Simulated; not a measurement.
## Bulk modulus against equilibrium volume per atom in crystals of space group F-43m

All results are calculated. Energy against volume at fixed shape and fractional coordinates by the named method, from the given cell, third-order Birch-Murnaghan fit where the minimum lies in the range, no spin or spin-orbit, a sheet repeats along a, b.

Settings of every row: method PBE; periodic directions 3; potentials PAW; wave cutoff 420 eV; k mesh 6x6x6.

Limits: cells from prototypes or lists of computed structures, which needn't be the stable phases (CaS, GeSe, SnS, CaSe, SnSe, PbSe, BaS); cells and atoms come from relaxations with PBE.

Each row is one crystal in space group F-43m (No. 216) with 2 atoms in the cell and the same ratio of atoms; x is the equilibrium volume per atom, y the bulk modulus.

```csv
row,formula,smearing width (eV),equilibrium volume per atom (Å³),bulk modulus (GPa)
1,ZnSe,0,23.558,56.7
2,CdSe,0,29.737,44.8
3,CaS,0,31.303,?
4,GeSe,0.02,32.052,35.5
5,SnS,0.02,34.756,35.3
6,CaSe,0,35.749,32.6
7,CdTe,0,36.249,35.2
8,SnSe,0.02,38.968,30.7
9,PbSe,0,41.062,30.7
10,BaS,0,43.531,27.6
```

Question: what bulk modulus should CaS (row 3) have?

Worked estimate. Within a structure type the bulk modulus often falls roughly as a power of the volume, so take logarithms of both. The shown rows have ln x = 3.159, 3.392, 3.467, 3.548, 3.577, 3.590, 3.663, 3.715, 3.773 and ln y = 4.038, 3.802, 3.570, 3.564, 3.484, 3.561, 3.424, 3.424, 3.318. The means are 3.543 and 3.576; the sums about them are S_xx = 0.2763 and S_xy = -0.3187, so the exponent is -1.15, and the standard deviation about the line is 5.3 %. Row 3 has ln x = 3.444, so ln y = 3.576 − 1.15 × (3.444 − 3.543) = 3.690 and y = 40.0 GPa.

The calculation gave 39.0 GPa. The line lies 1.0 GPa too high, within two standard deviations. The line sums up these rows, a set chosen because a line describes it; it is no law, within this structure type or beyond it.

Run times: 50 timed runs behind this (PBE single point; inputs of 2 atoms) needed 0.76 to 2.4 s of wall time each (median 1.1 s), on 2 threads of various Arm Neoverse processors. Launch command of the longest: `dft run input.yaml --threads 2 --pin off --max-ram 3686MiB --backend cpu --events-out ev --progress --plain --runs-dir out`. The hosts were shared, so the times are rough. The program was a development build.
